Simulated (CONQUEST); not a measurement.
**Cd under changes of volume**

One of the cells (22.264 Å³/atom); the others are scaled copies at fixed shape and fractional positions:

```xyz
2
Lattice="3.1577 0.0000 0.0000 0.0000 3.1577 0.0000 0.0000 0.0000 4.4657" Properties=species:S:1:pos:R:3 pbc="T T T"
Cd    0.0000    0.0000    0.0000
Cd    1.5789    1.5789    2.2328
```

This isn't the form of Cd at room conditions, which is hcp.

```yaml
Program: CONQUEST 1.3
Functional: PBE
Potentials_or_basis: PseudoDojo NC PBE, DZP, grid of 32 × 32 × 48 points
k_mesh: 9 × 9 × 6
Occupations: fermi-dirac, width 0.05 eV
Spin: no spin polarisation
```

```csv
volume (Å³/atom),energy over the lowest point (meV/atom),pressure (GPa)
20.518,?,?
21.827,17.86,3.4
22.264,8.96,2.8
22.701,2.82,1.6
23.137,0.00,0.4
```

Question: What does the run at 20.518 Å³/atom give?

Answer: Energy over the lowest point 59.29 meV/atom; pressure 7.4 GPa.

Worked out: A Birch-Murnaghan fit of order 2 (a polynomial in V^(-2/3)) to the other rows has its minimum at 23.42 Å³/atom, just outside them, with B0 = V·E''(V) = 49 GPa. It gives 67.39 meV/atom at 20.518 Å³/atom, against the run's 59.29, and -dE/dV = 8.4 GPa, against 7.4.

Energies are extrapolated to zero smearing.

Caveats: the basis of atomic orbitals isn't converged, which shifts pressures, moduli and gaps; the run breaks the cell's symmetry a little (some runs).

Time and hardware: 5 timed runs behind this (PBE equation of state) took 28 to 30 s of wall time each (median 28 s), on one thread of AMD EPYC 9R45 (Zen 5). Launch command: `Conquest`. The hosts were shared, so the times are rough.
